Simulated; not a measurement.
**HfPd: varying the input**

The task: vary one input for HfPd at random, run each variation, and where one fails, undo its changes one group at a time.

Computed with an electronic-structure code (DFT PBE, scalar-relativistic, plane waves, PAW for the reference; the trials change it, as their inputs show, unless a step's input says otherwise).

7 further runs of the same task are left out: 3 that didn't finish, 4 set aside as unsound or not needed.

## (1) The structure to begin with

Symmetry: Pm-3m, No. 221, cubic system. The conventional cell has a = 3.306 Å, b = 3.306 Å, c = 3.306 Å, α = 90.00°, β = 90.00°, γ = 90.00°. Hf (site symmetry m-3m) has 8 Pd at 2.86 Å as nearest neighbours. Pd (site symmetry m-3m) has 8 Hf at 2.86 Å as nearest neighbours.

Coordinates:

```
CELL_PARAMETERS angstrom
3.30558 0.00000 0.00000
0.00000 3.30558 0.00000
0.00000 0.00000 3.30558
ATOMIC_POSITIONS crystal
Hf 0.00000 0.00000 0.00000
Pd 0.50000 0.50000 0.50000
```

Source of the structure: the Materials Project (structure only). It is taken as it stands there.

## (2) The reference run

The input, input.yaml:

```yaml
crystal:
  lattice:
    - [3.30558441, 0.0, 0.0]
    - [0.0, 3.30558441, 0.0]
    - [0.0, 0.0, 3.30558441]
  atoms:
    - { symbol: Hf, position: [0.0, 0.0, 0.0] }
    - { symbol: Pd, position: [0.5, 0.5, 0.5] }
basis:
  ecutwfc: 420
kpoints:
  mp_grid: { grid: [4, 4, 4] }
hamiltonian:
  xc: pbe
scf:
  occupations: { method: gaussian, width: 0.1 }
output:
  forces: true
  stress: true
  eigenvalues: true
```

Started as:

```bash
> dft run input.yaml --threads 1 --pin off --max-ram 1331MiB --backend cpu --events-out ev --progress --plain --runs-dir out
```

The program printed (excerpt; [...] marks lines left out):

```text
Warning: RAYON_NUM_THREADS=1 ignored (pool sized by the plan → 1); use --threads N
[...]
Pseudopotentials: kind: paw
Pseudopotential: Hf, paw, valence charge 26, recommended cutoff 420 eV (normal), Hf.paw
Pseudopotential: Pd, paw, valence charge 18, recommended cutoff 420 eV (normal), Pd.paw
Functional definition: PBE
[...]
Crystal: 2 atoms, lattice volume = 36.120 Å³
Basis set: ecut = 420 eV, 739 PW (Γ), exchange–correlation on 48×48×48 points (8 copies of the dense FFT grid, shifted against one another)
Bands: 27, of which v1, the nominal top of the filled ones, is band 22 counted from 1 (21 counted from 0)
Symmetry: 48 space group operations
Space group: Pm-3m (ITA 221), of the structure as read, at distance tolerance 3.3e-5 Å
k-points: 10 of 64
[...]
SCF iter   1: F=—  HF=-22695.496709 eV  |F-HF|=—  |Δ(HF+E_count)|=         —  Δρ=3.53e-3  dr2=2.38e-3  ethr=1.77e-3  ⟨swp⟩=5.7  Hψ=1059  notcnv=0
[...]
SCF iter   6: F=-22695.496847 eV  HF=-22695.496847 eV  |F-HF|=1.63e-9  |Δ(HF+E_count)|=   9.48e-8  Δρ=8.31e-6  dr2=1.79e-8  ethr=2.27e-10  ⟨swp⟩=5.6  Hψ=1144  notcnv=0
[...]
SCF converged after 6 iterations
Free energy (F): -22695.496847 eV
[...]
E sigma→0 (E₀):  -22695.486343 eV
Entropy (-TS):   -0.021008 eV (-10.504 meV/atom)
Fermi energy:    21.394273 eV
[...]
--- Forces (eV/Å), atoms counted from 1 ---
  atom   1  Hf    -0.00000000     0.00000000     0.00000000
  atom   2  Pd     0.00000000    -0.00000000     0.00000000
[...]
--- Stress (GPa, compression-positive) ---
        2.480548      -0.000000       0.000000
        0.000000       2.480548       0.000000
       -0.000000       0.000000       2.480548
  P = ⅓ Tr σ = 2.4805 GPa (24.805 kbar)
--- Band table (eV; the first three rows and the last of 10) ---
  k-point 0: bands = ["-64.0348", "-41.3189", "-29.7450", "-29.7450", "-29.7450", "-9.8447", "-9.8447", "-9.8447", "8.7308", "8.7308", "8.7308", "8.7381", "8.7381", "8.7381", "8.7513", "13.1128", "15.8556", "15.8556", "17.8642", "17.8642", "17.8642", "21.9097", "21.9097", "25.6540", [...]
[...]
```

It took 2 s on 1 thread of an x86-64 CPU, shared host; peak memory 0.31 GiB.

Read-out: -11347.7432 eV/atom at zero smearing, pressure 2.48 GPa and no gap on the mesh.

Settings here are deliberately varied, not converged. Energies are extrapolated to zero smearing. Many trials also carry a cap on SCF cycles, which stays when other changes are undone.

## (3) Trial 1

The input, input.yaml:

```yaml
crystal:
  lattice:
    - [3.30558441, 0.0, 0.0]
    - [0.0, 3.30558441, 0.0]
    - [0.0, 0.0, 3.30558441]
  atoms:
    - { symbol: Hf, position: [0.0, 0.0, 0.0] }
    - { symbol: Pd, position: [0.5, 0.5, 0.5] }
total_charge: 0.1
basis:
  ecutwfc: 360
  ecutrho_ratio: 10
kpoints:
  mp_grid: { grid: [5, 4, 4] }
hamiltonian:
  xc: pbe
scf:
  occupations: { method: tetrahedron_uncorrected }
output:
  forces: true
  stress: true
  eigenvalues: true
```

Started as:

```bash
> dft run input.yaml --threads 1 --pin off --max-ram 1331MiB --backend cpu --events-out ev --progress --plain --runs-dir out
```

The program printed (excerpt; [...] marks lines left out):

```text
Warning: basis.ecutwfc = 360 eV is below the records' recommended 420 eV, and the density's cutoff is lower with it unless basis.ecutrho_ratio is high enough to keep the records' density cutoff: compare with a run at a higher cutoff
Warning: crystal.symmetry: narrowed to the stabiliser of the k-point mesh — unitary ops 48 → 16; excluded 32 operations that carry a point of the 5×4×4 mesh (shift [0, 0, 0]) off the mesh (the run samples exactly the mesh kpoints.mp_grid names, as under crystal.symmetry.detect: false, and [...]
Warning: RAYON_NUM_THREADS=1 ignored (pool sized by the plan → 1); use --threads N
band count auto-derived: 28 (N_el = 43.9; filled up to band 22; 27 by the electrons, moments and atoms)
[...]
Pseudopotentials: kind: paw
Pseudopotential: Hf, paw, valence charge 26, recommended cutoff 420 eV (normal), Hf.paw
Pseudopotential: Pd, paw, valence charge 18, recommended cutoff 420 eV (normal), Pd.paw
Functional definition: PBE
[...]
Crystal: 2 atoms, lattice volume = 36.120 Å³
Basis set: ecut = 360 eV, 587 PW (Γ), exchange–correlation on 72×72×72 points (8 copies of the dense FFT grid, shifted against one another)
Bands: 28, of which v1, the nominal top of the filled ones, is band 22 counted from 1 (21 counted from 0)
Symmetry: 16 space group operations
k-points: 18 of 80
[...]
SCF iter   1: F=—  HF=-22697.375182 eV  |F-HF|=—  |Δ(HF+E_count)|=         —  Δρ=1.47e-2  dr2=6.71e-2  ethr=1.77e-3  ⟨swp⟩=5.8  Hψ=1930  notcnv=0
[...]
SCF iter   8: F=-22697.352064 eV  HF=-22697.352064 eV  |F-HF|=1.81e-8  |Δ(HF+E_count)|=   1.17e-7  Δρ=7.52e-6  dr2=2.91e-8  ethr=2.28e-10  ⟨swp⟩=5.9  Hψ=1944  notcnv=0
[...]
SCF converged after 8 iterations
Free energy (F): -22697.352064 eV
[...]
E sigma→0 (E₀):  -22697.352064 eV
Entropy (-TS):   -0.016631 eV (-8.315 meV/atom)
Fermi energy:    21.104543 eV
[...]
--- Forces (eV/Å), atoms counted from 1 ---
  atom   1  Hf    -0.00000000     0.00000000     0.00000000
  atom   2  Pd     0.00000000     0.00000000     0.00000000
[...]
--- Stress (GPa, compression-positive) ---
        7.460774       0.000000       0.000000
        0.000000       4.911832       0.000000
        0.000000       0.000000       4.911832
  P = ⅓ Tr σ = 5.7615 GPa (57.615 kbar)
--- Band table (eV; the first three rows and the last of 18) ---
  k-point 0: bands = ["-64.0752", "-41.4143", "-29.7829", "-29.7829", "-29.7707", "-9.9363", "-9.9363", "-9.9284", "8.6272", "8.6272", "8.6284", "8.6354", "8.6354", "8.6389", "8.6489", "13.1492", "15.8628", "15.8661", "17.8584", "17.8600", "17.8600", "21.8815", "21.8925", "25.6007", [...]
[...]
```

Run time: 3.7 s. Hardware: 1 thread of an x86-64 CPU, shared host; peak memory 0.35 GiB.

The run converges in 8 SCF iterations on 18 irreducible k-points: pressure 5.76 GPa (with the neutralising background of the charged cell), no gap on the mesh. It warns that the cutoff lies under the recommended one; that the mesh lowers the symmetry.

## (4) Trial 2

The input, input.yaml:

```yaml
crystal:
  lattice:
    - [3.30558441, 0.0, 0.0]
    - [0.0, 3.30558441, 0.0]
    - [0.0, 0.0, 3.30558441]
  atoms:
    - { symbol: Hf, position: [0.0, 0.0, 0.0], spin: 1.0 }
    - { symbol: Pd, position: [0.5, 0.5, 0.5], spin: 1.0 }
basis:
  ecutwfc: 420
kpoints:
  mp_grid: { grid: [4, 4, 4] }
hamiltonian:
  xc: pbe
scf:
  occupations: { method: gaussian, width: 0.1 }
  lower_state_search: "off"
output:
  forces: true
  stress: true
  eigenvalues: true
  populations: true
magnetization:
  spin_polarized: true
  magnetic_field: [0, 0, 10]
```

Started as:

```bash
> dft run input.yaml --threads 1 --pin off --max-ram 1331MiB --backend cpu --events-out ev --progress --plain --runs-dir out
```

The program printed:

```text
Error: inconsistent input (magnetization.magnetic_field, magnetization.spin_polarized): is a list, and a spin_polarized run has one axis for its moments and the field — type the one component along it in T, or set noncollinear: true in place of spin_polarized: true
```

Wall time 0.05 s (1 thread, shared host); peak memory 0.04 GiB.

The program refuses the input.

With the spin settings set back no drawn change is left, and the reference run shows that this converges.

## (5) Trial 3

input.yaml, as its differences from that of step 2:

```diff
@@ -14,4 +14,11 @@
   xc: pbe
+  hubbard:
+    sites: [{ species: Pd, l: d, u: 3.2, j: 0.54 }]
+    projectors: atomic
 scf:
   occupations: { method: gaussian, width: 0.1 }
+  mixing: { algorithm: msr1, preconditioner: kerker }
+  initial_density: { chi_scale: 0, normalization: atom }
+  convergence: { dr2_threshold: "1e-4 eV" }
+  max_iter: 59
 output:
```

Started as:

```bash
> dft run input.yaml --threads 1 --pin off --max-ram 1331MiB --backend cpu --events-out ev --progress --plain --runs-dir out
```

The program printed (excerpt; [...] marks lines left out):

```text
Warning: scf.convergence.dr2_threshold = 1e-4 eV is looser than this run's default, which is 1e-7 eV or tighter. The error in the forces grows as the threshold's square root, so leave the key out unless less accurate forces are enough
Warning: output.stress: scf.convergence.dr2_threshold = 1e-4 eV is looser than the 2e-10 eV advised for a printed stress (1e-10 eV for each atom of the cell: 2). What an SCF threshold leaves in a stress goes as its square root, and in the free energy as the threshold itself, and one [...]
Warning: RAYON_NUM_THREADS=1 ignored (pool sized by the plan → 1); use --threads N
[...]
Pseudopotentials: kind: paw
Pseudopotential: Hf, paw, valence charge 26, recommended cutoff 420 eV (normal), Hf.paw
Pseudopotential: Pd, paw, valence charge 18, recommended cutoff 420 eV (normal), Pd.paw
Functional definition: PBE
[...]
Crystal: 2 atoms, lattice volume = 36.120 Å³
Basis set: ecut = 420 eV, 739 PW (Γ), exchange–correlation on 48×48×48 points (8 copies of the dense FFT grid, shifted against one another)
Bands: 27, of which v1, the nominal top of the filled ones, is band 22 counted from 1 (21 counted from 0)
Symmetry: 48 space group operations
Space group: Pm-3m (ITA 221), of the structure as read, at distance tolerance 3.3e-5 Å
k-points: 10 of 64
[...]
SCF iter   1: F=—  HF=-22697.180277 eV  |F-HF|=—  |Δ(HF+E_count)|=         —  Δρ=1.63e-1  dr2=1.29e1  ethr=3.10e-3  ⟨swp⟩=5.0  Hψ=1008  notcnv=0
[...]
SCF iter   7: F=-22695.053386 eV  HF=-22695.053387 eV  |F-HF|=3.63e-7  |Δ(HF+E_count)|=   8.68e-5  Δρ=1.44e-4  dr2=5.15e-6  ethr=2.27e-7  ⟨swp⟩=5.0  Hψ=1365  notcnv=0
[...]
SCF converged after 7 iterations
Free energy (F): -22695.053386 eV
[...]
E sigma→0 (E₀):  -22695.042699 eV
Entropy (-TS):   -0.021375 eV (-10.687 meV/atom)
Fermi energy:    21.310913 eV
[...]
--- DFT+U+J on-site energies (Liechtenstein; fll double counting; per corrected site; eV) ---
  site 1 (l=d): U=3.2000  J=0.5400  Tr N=9.6847  E_int=124.932618  E_dc=124.526502  E_U=0.406116
--- Forces (eV/Å), atoms counted from 1 ---
  atom   1  Hf    -0.00000000     0.00000000    -0.00000000
  atom   2  Pd     0.00000000    -0.00000000    -0.00000000
[...]
--- Stress (GPa, compression-positive) ---
        2.571579       0.000000       0.000000
        0.000000       2.571579       0.000000
       -0.000000       0.000000       2.571579
  P = ⅓ Tr σ = 2.5716 GPa (25.716 kbar)
--- Band table (eV; the first three rows and the last of 10) ---
[... band rows left out ...]
[...]
Occupation matrices written to <dir>
```

Run time: 2.3 s. Hardware: 1 thread of an x86-64 CPU, shared host; peak memory 0.3 GiB.

The run converges in 7 SCF iterations on 10 irreducible k-points: pressure 2.57 GPa, no gap on the mesh. It warns that the count of filled bands differs between k-points; that the SCF threshold is loose for the forces; that the typed SCF threshold is loose for the stress. Under a U the state reached may not be the lowest.

(Part 1 of 2 ends here.)
